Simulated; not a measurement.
The following input was run with an electronic-structure code.

```yaml
crystal:
  lattice:
    - [3.5539953793, 0.0, 0.0]
    - [-1.7769976897, 3.0778502834, 0.0]
    - [0.0, 0.0, 6.5269027712]
  atoms:
    - { symbol: Li, position: [0.0, 0.0, 0.5] }
    - { symbol: Hf, position: [0.0, 0.0, 0.0] }
    - { symbol: Se, position: [0.33333333, 0.66666667, 0.2611607264] }
    - { symbol: Se, position: [0.66666667, 0.33333333, 0.7388392736] }
basis:
  ecutwfc: 420
kpoints:
  mp_grid: { grid: [15, 15, 6] }
hamiltonian:
  xc: pbe
scf:
  occupations: { method: gaussian, width: 0.1 }
output:
  forces: true
  stress: true
  eigenvalues: true
```

It can be run as
```bash
dft run input.yaml --threads 1 --pin off --backend cpu --events-out ev --progress --plain --runs-dir out  # memory cap (--max-ram) not shown
```

Method: DFT PBE, scalar-relativistic, plane waves, PAW.

Part of what the program printed, abridged (final results; tables in files aren't shown):

```
SCF 1 converged in 7 iterations: F = -26869.179263 eV  dr2 = 6.36e-8
SCF converged after 7 iterations
Free energy (F): -26869.179263 eV
Harris-Foulkes:  -26869.179263 eV  (|F-HF|=2.09e-8)
Internal energy: -26869.172212 eV  (E = F + TS)
E sigma→0 (E₀):  -26869.175738 eV
Entropy (-TS):   -0.007051 eV (-1.763 meV/atom)
Fermi energy:    13.872482 eV
--- Per-component energies (eV) ---
  E_band       = -810.705810
  E_kinetic    = 689.352087
  E_local      = -11343.360929  (includes V_loc(G=0)·N_el)
  E_nonlocal   = -2470.185161
  E_hartree    = 5471.422690
  E_xc         = -522.992435
  E_vxc        = -481.719080  (∫ρ·V_xc dr)
  E_paw        = -10769.442367  (= ΣΔE_a)
  E_vpaw       = 1852.357476  (= ΣTr[D̂ρ^β])
  E_aug_tail   = -0.001112  (compensation charges beyond the density's cutoff)
  E_ewald      = -7923.964985
  E_smearing   = -0.007051  (= −TS)
--- Forces (eV/Å), atoms counted from 1 ---
  atom   1  Li     0.00000000     0.00000000     0.00000000
  atom   2  Hf     0.00000000     0.00000000     0.00000000
  atom   3  Se     0.00000000     0.00000000    -0.07059737
  atom   4  Se     0.00000000     0.00000000     0.07059737
--- Stress (GPa, compression-positive) ---
        8.801959       0.000000       0.000000
        0.000000       8.801959       0.000000
        0.000000       0.000000       5.466519
  P = ⅓ Tr σ = 7.6901 GPa (76.901 kbar)
--- Band table (eV; the first three rows and the last of 146) ---
  k-point 0: bands = ["-48.9321", "-34.3147", "-34.3147", "-34.3144", "-34.3144", "-34.3126", "-34.3122", "-34.2942", "-34.2942", "-34.2941", "-34.2941", "-32.8087", "-17.6376", "-17.5584", "-17.5584", "-1.2773", "-0.0861", "1.0957", "1.1033", "1.1033", "1.1141", "1.1324", "1.1324", "1.1448", "6.7521", "10.7887", "10.7887", "11.6688", "12.8439", "12.8439", "13.6319", "14.7648", "14.7648", "17.1956", "17.1956", "17.2047", "17.7077"]
  k-point 1: bands = ["-48.9321", "-34.3147", "-34.3147", "-34.3144", "-34.3144", "-34.3125", "-34.3122", "-34.2942", "-34.2942", "-34.2941", "-34.2941", "-32.8087", "-17.6376", "-17.5584", "-17.5584", "-1.2226", "-0.1708", "1.0940", "1.1033", "1.1033", "1.1141", "1.1324", "1.1324", "1.1406", "6.9679", "10.8007", "10.8007", "11.0450", "12.8089", "12.8089", "14.0529", "14.7443", "14.7443", "17.2821", "17.2883", "17.2883", "17.9878"]
  k-point 2: bands = ["-48.9321", "-34.3147", "-34.3147", "-34.3144", "-34.3144", "-34.3125", "-34.3123", "-34.2942", "-34.2942", "-34.2941", "-34.2941", "-32.8087", "-17.6375", "-17.5584", "-17.5584", "-1.0788", "-0.3738", "1.0905", "1.1033", "1.1033", "1.1141", "1.1324", "1.1324", "1.1342", "7.5328", "9.9919", "10.8254", "10.8254", "12.7400", "12.7400", "14.4885", "14.7027", "14.7027", "17.4899", "17.4899", "17.7554", "18.4271"]
  k-point 145: bands = ["-48.9222", "-34.3157", "-34.3151", "-34.3151", "-34.3143", "-34.3114", "-34.3114", "-34.2937", "-34.2931", "-34.2931", "-34.2931", "-32.8048", "-17.7195", "-17.7195", "-17.5775", "0.3573", "0.3573", "1.0841", "1.1024", "1.1228", "1.1228", "1.1356", "1.1802", "1.1802", "8.2159", "8.3687", "8.3687", "9.3843", "10.0050", "10.0050", "14.7595", "14.7595", "15.8682", "18.6790", "18.6790", "19.6318", "20.1190"]
```

The run converged.

Spin–orbit coupling is left out, which can shift energies with elements as heavy as these. Spin polarisation was left out, and a magnetic state may lie lower.

Time and hardware: the PBE single point behind this (4 atoms in its input) needed 11 s of wall time on one thread (processor not recorded). The program was a development build.
